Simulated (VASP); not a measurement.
AlPt3:

```
Pt Al
1.0
     3.88993    0.00000    0.00000
     0.00000    3.88993    0.00000
     0.00000    0.00000    3.88993
Pt Al
3 1
Cartesian
  1.9450 0.0000 1.9450
  1.9450 1.9450 0.0000
  0.0000 1.9450 1.9450
  0.0000 0.0000 0.0000
```

The cell comes from a database or a generator and needn't be the stable form of this composition.

Base run:

- Program: VASP 6.6.1
- Functional: r2SCAN
- Potentials or basis: VASP PAW PBE potentials, release 64 (Pt, Al)
- Cutoff: 520 eV
- k mesh: 5 × 5 × 5
- Occupations: tetrahedron
- Spin: no spin polarisation
- Hubbard terms: Pt d U = 3 eV

Its results: band gap on the k mesh none (metal or under the smearing width); pressure -5.8 GPa.

The run is repeated on the same cell with these changes: hubbard terms from Pt d U = 3 eV to Pt d U = 2 eV. What comes out?

Band gap on the k mesh none (metal or under the smearing width); pressure -4.0 GPa.

Caveats: the PAW data sets were made with another functional, which shifts forces and pressure a little; U without spin polarisation on a metal has little footing; the U is typed as a test and isn't derived for this compound; tetrahedron occupations give inexact forces and stress in metals.

Run times: of two timed runs behind this (inputs of 4 atoms), the shorter took 81 s of wall time and the longer 1.7 min, on one MPI rank of AMD EPYC 7R13 (Zen 3). Launch command: `mpirun -np 1 vasp_std > vasp.out`. The hosts were shared, so the times are rough.
